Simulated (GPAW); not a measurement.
# Nb3Au (Pm-3n) in GPAW: single point with PBE

Aim: the single point of Nb3Au with PBE.

All numbers are computed with GPAW 26.7.0; they aren't measurements. Logs are shortened: lines on timing, memory, paths and dates and some standing lists are left out, and cuts for length are marked. The log counts tension as positive stress, the text compression.

## 1. Starting point

It takes space group Pm-3n (No. 223, cubic). The conventional cell has a = 5.215 Å, b = 5.215 Å, c = 5.215 Å, α = 90.00°, β = 90.00°, γ = 90.00°. Au (site symmetry m-3) is surrounded by 12 Nb at 2.92 Å. Nb (site symmetry -4m2) has 2 Nb at 2.61 Å and 4 Au at 2.92 Å as nearest neighbours.

## 2. Single point, PBE

Contents of run.py:

```python
from ase import Atoms
from ase.dft.bandgap import bandgap
from ase.io import write
from ase.units import GPa
from gpaw import GPAW, PW

atoms = Atoms(['Au', 'Au', 'Nb', 'Nb', 'Nb', 'Nb', 'Nb', 'Nb'],
              cell=[[5.215, 0.0, 0.0],
                    [0.0, 5.215, 0.0],
                    [0.0, 0.0, 5.215]],
              scaled_positions=[[0.5, 0.5, 0.5],
                                [0.0, 0.0, 0.0],
                                [0.0, 0.5, 0.25],
                                [0.0, 0.5, 0.75],
                                [0.5, 0.25, 0.0],
                                [0.75, 0.0, 0.5],
                                [0.5, 0.75, 0.0],
                                [0.25, 0.0, 0.5]],
              pbc=True)

calc = GPAW(mode=PW(400),
            xc='PBE',
            kpts={'size': (4, 4, 4), 'gamma': True},
            occupations={'name': 'fermi-dirac', 'width': 0.05},
            nbands=87,
            maxiter=120,
            txt='gpaw.txt')
atoms.calc = calc
energy = atoms.get_potential_energy()
forces = atoms.get_forces()
stress = atoms.get_stress()
calc.write('gs.gpw')
write('result.traj', atoms)
print(f'Energy: {energy:.6f} eV')
print('Forces (eV/A):')
print(forces.round(4))
print('Stress (GPa):', (stress / GPa).round(3))
print('Fermi level:', round(calc.get_fermi_level(), 4), 'eV')
print(f'Gap: {bandgap(calc)[0]:.4f} eV, direct: {bandgap(calc, direct=True)[0]:.4f} eV')
```

Potentials or basis: GPAW PAW data sets (gpaw-data 1.2.1), pw.

Run with:

```
$ OMP_NUM_THREADS=1 python run.py
```

gpaw.txt:

```text
__  _  _
 | _ |_)|_||  |
 |__||  | ||/\| - 26.7.0

Input parameters:
  mode=PW(ecut=400.0),
  kpts=MonkhorstPack(size=(4, 4, 4), gamma=True),
  maxiter=120,
  nbands=87,
  occupations=Occupations(name='fermi-dirac', width=0.05),
  xc=XC(name='PBE')

Diagonalizing LCAO Hamiltonian
Converting LCAO to pw mode
    .------------.
   /|            |
  / |            |
 *Nb|            |
 |  |            |
 |  |    Au      |
 |NbNb-----Nb----.
 | /      Nb    /
 |/     Nb     /
 Au-----------*

Atoms  # Å, Bohr magnetons
|   | symbol |        x |        y |        z |    initial magnetic moments |
|---|--------|----------|----------|----------|-----------------------------|
| 0 |     Au | 2.607500 | 2.607500 | 2.607500 | ( 0.0000,  0.0000,  0.0000) |
| 1 |     Au | 0.000000 | 0.000000 | 0.000000 | ( 0.0000,  0.0000,  0.0000) |
| 2 |     Nb | 0.000000 | 2.607500 | 1.303750 | ( 0.0000,  0.0000,  0.0000) |
| 3 |     Nb | 0.000000 | 2.607500 | 3.911250 | ( 0.0000,  0.0000,  0.0000) |
| 4 |     Nb | 2.607500 | 1.303750 | 0.000000 | ( 0.0000,  0.0000,  0.0000) |
| 5 |     Nb | 3.911250 | 0.000000 | 2.607500 | ( 0.0000,  0.0000,  0.0000) |
| 6 |     Nb | 2.607500 | 3.911250 | 0.000000 | ( 0.0000,  0.0000,  0.0000) |
| 7 |     Nb | 1.303750 | 0.000000 | 2.607500 | ( 0.0000,  0.0000,  0.0000) |

Unit cell  # Å
| periodic |        x |        y |        z |  lengths |    angles |
|----------|----------|----------|----------|----------|-----------|
|      yes | 5.215000 | 0.000000 | 0.000000 | 5.215000 | 90.000000 |
|      yes | 0.000000 | 5.215000 | 0.000000 | 5.215000 | 90.000000 |
|      yes | 0.000000 | 0.000000 | 5.215000 | 5.215000 | 90.000000 |

Number of symmetries: 24
Symmetry operations  # r_c * U_cc + t_c -> r_c
|    | kind |            matrix            |
|----|------|------------------------------|
|  0 |  E   |  1, 0, 0,  0, 1, 0,  0, 0, 1 |
|  1 |  σ   |  1, 0, 0,  0, 1, 0,  0, 0,-1 |
|  2 |  σ   |  1, 0, 0,  0,-1, 0,  0, 0, 1 |
|  3 |  C2  |  1, 0, 0,  0,-1, 0,  0, 0,-1 |
|  4 |  C3  |  0, 1, 0,  0, 0, 1,  1, 0, 0 |
|  5 |  S6  |  0, 1, 0,  0, 0, 1, -1, 0, 0 |
|  6 |  S6  |  0, 1, 0,  0, 0,-1,  1, 0, 0 |
|  7 |  C3  |  0, 1, 0,  0, 0,-1, -1, 0, 0 |
|  8 |  C3  |  0, 0, 1,  1, 0, 0,  0, 1, 0 |
|  9 |  S6  |  0, 0, 1,  1, 0, 0,  0,-1, 0 |
| 10 |  S6  |  0, 0, 1, -1, 0, 0,  0, 1, 0 |
| 11 |  C3  |  0, 0, 1, -1, 0, 0,  0,-1, 0 |
| 12 |  S6  |  0, 0,-1,  1, 0, 0,  0, 1, 0 |
| 13 |  C3  |  0, 0,-1,  1, 0, 0,  0,-1, 0 |
| 14 |  C3  |  0, 0,-1, -1, 0, 0,  0, 1, 0 |
| 15 |  S6  |  0, 0,-1, -1, 0, 0,  0,-1, 0 |
| 16 |  S6  |  0,-1, 0,  0, 0, 1,  1, 0, 0 |
| 17 |  C3  |  0,-1, 0,  0, 0, 1, -1, 0, 0 |
| 18 |  C3  |  0,-1, 0,  0, 0,-1,  1, 0, 0 |
| 19 |  S6  |  0,-1, 0,  0, 0,-1, -1, 0, 0 |
| 20 |  σ   | -1, 0, 0,  0, 1, 0,  0, 0, 1 |
| 21 |  C2  | -1, 0, 0,  0, 1, 0,  0, 0,-1 |
| 22 |  C2  | -1, 0, 0,  0,-1, 0,  0, 0, 1 |
| 23 |  i   | -1, 0, 0,  0,-1, 0,  0, 0,-1 |

BZ-sampling:
  Number of BZ points: 64
  Number of IBZ points: 11

  Monkhorst-Pack size: [4, 4, 4]
  Monkhorst-Pack shift: [0.125, 0.125, 0.125]

K-points  # in reciprocal-cell coordinates
|     |                                coordinates |     weight |
|-----|--------------------------------------------|------------|
|   0 | (  0.00000000,   0.00000000,   0.00000000) | 0.01562500 |
|   1 | (  0.25000000,   0.00000000,   0.00000000) | 0.09375000 |
|   2 | (  0.25000000,   0.25000000,   0.00000000) | 0.18750000 |
|   3 | (  0.25000000,   0.25000000,   0.25000000) | 0.12500000 |
|   4 | (  0.50000000,   0.00000000,   0.00000000) | 0.04687500 |
|   5 | (  0.50000000,   0.00000000,   0.25000000) | 0.09375000 |
|   6 | (  0.50000000,   0.25000000,   0.00000000) | 0.09375000 |
|   7 | (  0.50000000,   0.25000000,   0.25000000) | 0.18750000 |
|   8 | (  0.50000000,   0.50000000,   0.00000000) | 0.04687500 |
|   9 | (  0.50000000,   0.50000000,   0.25000000) | 0.09375000 |
| ... |                                            |            |
|  10 | (  0.50000000,   0.50000000,   0.50000000) | 0.01562500 |

Plane wave coefficients: 2612
Cutoff: 400.0 eV

Spin-components: 1 (collinear spins)
Bands:           87
Projectors:      48
Spin-degeneracy: 2
Datatype:        complex128

Parallelization:
  kpt:    1
  domain: 1
  band:   1

Density:
  Valence electrons: 100.0
  Components: 1
  Grid points: [25 25 25]
  Charge: 0.0  # |e|

Potential:
  Grid points: [25 25 25]

species:
  Au:
    name:    Gold
    Z:       79.0
    valence: 11
    core:    68
    charge:  0.0  # [|e|]
    compensation charges:
      type: gauss
      rc: 0.42  # [Å]
      lmax: 2
    cutoffs:
      filter: 2.33  # [Å]
      core: 2.81  # [Å]
    projectors
    | kind |    occ | energy [eV] | rcut [Å] |
    |------|--------|-------------|----------|
    |   6s |  1.000 |      -5.728 |    1.323 |
    |   6p |  0.000 |      -0.775 |    1.323 |
    |   5d | 10.000 |      -6.891 |    1.323 |
    |    s |        |      21.484 |    1.323 |
    |    p |        |      26.436 |    1.323 |
    |    d |        |      20.321 |    1.323 |

    Using partial waves for Au as LCAO basis

  Nb:
    name:    Niobium
    Z:       41.0
    valence: 13
    core:    28
    charge:  0.0  # [|e|]
    compensation charges:
      type: gauss
      rc: 0.40  # [Å]
      lmax: 2
    cutoffs:
      filter: 2.35  # [Å]
      core: 1.51  # [Å]
    projectors
    | kind |    occ | energy [eV] | rcut [Å] |
    |------|--------|-------------|----------|
    |   4s |  2.000 |     -58.361 |    1.323 |
    |   5s |  1.000 |      -3.980 |    1.323 |
    |   4p |  6.000 |     -34.526 |    1.323 |
    |   5p |  0.000 |      -1.111 |    1.323 |
    |   4d |  4.000 |      -3.041 |    1.244 |
    |    d |        |      24.171 |    1.244 |

    Using partial waves for Nb as LCAO basis

Reference energy: -1656633.428953  # eV

eigensolver:
  PPCG
  Converge bands: occupied
  niter=2

density mixing:
  MSR1-Mixer
  Pratt-step length: 0.05
  Maximum mixing coefficient: 0.75
  Old densities: 10
  SVD Regularization: 0.005
  Good broyden scale: 1.0
  Trust region scale: 1.0
  Backstep threshold: 4.0
  History deletion threshold: 6.0
  Fourier metric: weight=20.0, sigma=0.015

occupation numbers:
  Fermi-Dirac:
    width: 0.0500  # eV

poisson solver:
  ecut: 3200.0  # eV

xc functional:
  name: PBE with 2 nearest neighbor stencil

convergence criteria:
- Maximum [total energy] change in last 3 cyles: 0.0005 eV / valence electron
- Maximum integral of absolute [dens]ity change: 0.0001 electrons / valence electron
- Maximum integral of absolute [eigenst]ate change: 4e-08 eV^2 / valence electron
maximum number of iterations: 120

SCF iterations
|iter     | |      energy | eigst |  dens |
|---------|-|-------------|-------|-------|
|iter:   1| |  -76.044880 | +0.22 |       |
|iter:   2| |  -74.438216 | -1.70 | -0.95 |
|iter:   3| |  -69.665635 | -1.16 | -0.99 |
|iter:   4| |  -69.289265 | -1.98 | -1.52 |
|iter:   5| |  -69.275931 | -3.25 | -2.02 |
|iter:   6| |  -69.274786c| -3.67 | -2.32 |
|iter:   7| |  -69.273135c| -4.46 | -2.90 |
|iter:   8| |  -69.273041c| -5.31 | -3.28 |
|iter:   9| |  -69.273056c| -6.33 | -3.99 |
|iter:  10| |  -69.273057c| -7.08 | -4.38c|
|iter:  11| |  -69.273060c| -7.91c| -4.91c|

Converged in 11 steps
Energy contributions relative to reference atoms: (reference = -1656633.428953)

Energy contributions:
  Kinetic:         -46.223242
  Coulomb:          12.188305
  Zero:              0.158156
  External:          0.000000
  Xc:              -35.359366
  Entropy:          -0.073826
  Spinorbit:         0.000000
  ----------------------------
  Free energy:     -69.309973
  Extrapolated:    -69.273060

dipole moment: (-56.564809, -56.564809, -56.564809)  # |e|*Ang

Fermi level: 11.568
Eigenvalues  # (at kpt = [0.000, 0.000, 0.000])
| band index |      eig [eV] | occ [0-2] |
|------------|---------------|-----------|
|          0 |       -43.421 |     2.000 |
|        ... |               |           |
|         41 |         9.202 |     2.000 |
|         42 |         9.202 |     2.000 |
|         43 |         9.370 |     2.000 |
|         44 |         9.370 |     2.000 |
|         45 |         9.897 |     2.000 |
|         46 |        10.365 |     2.000 |
[... 8 lines left out ...]
|         55 |        13.816 |     0.000 |
|         56 |        13.816 |     0.000 |
|        ... |               |           |
|         86 |        25.092 |     0.000 |

No gap
No difference between direct/indirect transitions

Forces  # eV/Ang
|        x |        y |        z |
|----------|----------|----------|
|  0.00000 |  0.00000 |  0.00000 |  # Au   0
|  0.00000 |  0.00000 |  0.00000 |  # Au   1
| -0.00000 |  0.00000 | -0.00025 |  # Nb   2
| -0.00000 |  0.00000 |  0.00025 |  # Nb   3
|  0.00000 | -0.00025 |  0.00000 |  # Nb   4
|  0.00025 |  0.00000 |  0.00000 |  # Nb   5
|  0.00000 |  0.00025 |  0.00000 |  # Nb   6
| -0.00025 |  0.00000 |  0.00000 |  # Nb   7

Stress tensor  # eV/Ang^3
|         x |         y |         z |
|-----------|-----------|-----------|
| -0.004788 |  0.000000 |  0.000000 |
|  0.000000 | -0.004788 |  0.000000 |
|  0.000000 |  0.000000 | -0.004788 |

# Writing to gs.gpw (mode='')
```

Run time: 62 s. Hardware: 1 thread of Arm Neoverse V1, shared host; peak memory 0.23 GiB.

The run converged, but some of its settings lie outside the range that counts as converged, so its numbers aren't taken as properties of the crystal.

What came out:

* Free energy: -69.3100 eV
* Pressure: 0.8 GPa
* Band gap on the k mesh: none (metal or under the smearing width)

Caveat: with these Cu and Au data sets, volumes or pressures lay over 1.5 % or 2 GPa off other programs in two to four cells of ten; the cutoff is short for stress and forces, so pressures can be off by a GPa or more.

## 3. For comparison

An earlier run on the cell as given: functional PBE; potentials or basis GPAW PAW data sets (gpaw-data 1.2.1); cutoff 600 eV; basis pw; k mesh 5 × 5 × 5; occupations fermi-dirac, width 0.05 eV; no spin polarisation.

* Pressure: 2.3 GPa
* Band gap on the k mesh: none (metal or under the smearing width)
